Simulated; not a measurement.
# Hf: the effect of target pressure

The system is Hf.

```xyz
1
Lattice="0.0000 2.2200 2.2200 2.2200 0.0000 2.2200 2.2200 2.2200 0.0000" Properties=species:S:1:pos:R:3 pbc="T T T"
Hf    0.0000    0.0000    0.0000
```

This isn't the form of Hf at room conditions, which is hcp.

Alike in all runs:

| Item | Value |
| --- | --- |
| Program | unnamed code |
| Task | relaxation of cell and atoms |
| Functional | PBEsol |
| Potentials or basis | all-electron LAPW, scalar-relativistic |
| Basis error allowed | 0.001 eV/atom |
| k mesh | 10 × 10 × 10 |
| Occupations | fermi-dirac, width 0.05 eV |
| Spin | no spin polarisation |

Each run relaxes the cell or the atoms first.

```tsv
target pressure	relaxed volume (Å³/atom)
0 GPa	21.56
5 GPa	?
10 GPa	19.94
20 GPa	18.71
30 GPa	17.73
```

What does the run with target pressure 5 GPa give?

Relaxed volume 20.67 Å³/atom.

Worked out: In Murnaghan's law V^(-B') rises as a straight line in P. The other rows fit best with B' = 2.9, V0 = 21.56 Å³/atom and B0 = 114 GPa, which gives 20.69 Å³/atom at 5 GPa, against the run's 20.67.

Caveats: the volume moved by over 15 % (some runs).

Cost: 5 timed runs behind this (PBEsol cell relaxation) needed 12 to 21 s of wall time each (median 17 s), on one thread of AMD EPYC 7R43 (Zen 3). Launch command: `dft run input.yaml --threads 1 --pin off --max-ram 3072MiB --backend cpu --events-out ev --progress --plain --runs-dir out`. The hosts were shared with other jobs. The program was a development build.
